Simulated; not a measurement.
**AgPt under changes of volume**

One of the cells (16.060 Å³/atom); the others are scaled copies at fixed shape and fractional positions:

```
CELL_PARAMETERS angstrom
1.39767 0.80695 4.74650
-1.39767 0.80695 4.74650
0.00000 -1.61389 4.74650
ATOMIC_POSITIONS crystal
Pt 0.50000 0.50000 0.50000
Ag 0.00000 0.00000 0.00000
```

The cell comes from a database or a generator and needn't be the stable form of this composition.

- Program: an electronic-structure code
- Functional: PBE
- Potentials or basis: built-in PAW
- Cutoff: 420 eV (not typed: the program's choice for these potentials)
- k mesh: 11 × 11 × 11
- Occupations: fermi-dirac, width 0.05 eV
- Spin: no spin polarisation

```csv
volume (Å³/atom),energy over the lowest point (meV/atom),pressure (GPa)
15.096,66.90,17.6
15.418,36.79,12.5
15.739,16.35,8.0
16.060,4.43,4.0
16.381,0.00,0.5
16.702,2.14,-2.6
17.024,?,?
```

Task: What does the run at 17.024 Å³/atom give?

Result: Energy over the lowest point 10.01 meV/atom; pressure -5.2 GPa.

Worked out: A Birch-Murnaghan fit of order 3 (a polynomial in V^(-2/3)) to the other rows has its minimum at 16.43 Å³/atom with B0 = V·E''(V) = 165 GPa and B' = 5.4 at fixed shape and positions, which overstates the stiffness. It gives 10.16 meV/atom at 17.024 Å³/atom, against the run's 10.01, and -dE/dV = -5.3 GPa, against -5.2.

Energies are extrapolated to zero smearing.

Cost: 7 timed runs behind this (PBE single point; inputs of 2 atoms) took 1.9 to 2.7 s of wall time each (median 2 s), on 2 threads of AMD EPYC 7B13 (Zen 3). Launch command: `dft run input.yaml --threads 2 --pin off --max-ram 5120MiB --backend cpu --events-out ev --progress --plain --runs-dir out`. The hosts were shared, and the program was a development build.
